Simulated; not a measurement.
CuF2:

```
Cu F
1.0
     3.74701    0.00000    0.00000
     0.00000    3.74701    0.00000
     0.00000    0.00000    3.60731
Cu F
1 2
Cartesian
  0.0000 0.0000 0.0000
  0.0000 1.8735 0.0000
  1.8735 0.0000 0.0000
```

The cell comes from a database or a generator and needn't be the stable form of this composition.

Base run:

* Program: an electronic-structure code
* Functional: r2SCAN
* Potentials or basis: all-electron LAPW, scalar-relativistic
* Cutoff: 456 eV (chosen from the basis error)
* Basis error allowed: 0.002 eV/atom
* k mesh: 7 × 7 × 7
* Occupations: fermi-dirac, width 0.05 eV
* Spin: no spin polarisation

Its results: pressure -3.2 GPa.

Q: After a change of settings the same cell gave: pressure -6.7 GPa. Which change was it?
A. functional from r2SCAN to LDA
B. functional from r2SCAN to PBEsol
C. functional from r2SCAN to PBEsol; potentials or basis from all-electron LAPW, scalar-relativistic to all-electron PAW datasets made for the crystal

A: A.

Caveats: an odd number of electrons without spin polarisation forces a metal; a magnetic or distorted state may lie lower; the run has no spin polarisation.

The runs don't all hold the same shells in valence.

Timing: 4 timed runs behind this (inputs of 3 atoms) needed 6.4 to 19 s of wall time each, on 2 threads of Arm Neoverse V2. Of these: LDA band structure, 17 s; PBEsol band structure, 17 s; r2SCAN band structure, 19 s. The times give a sense of scale, and aren't a controlled comparison. The hosts were shared with other jobs. The program was a development build.
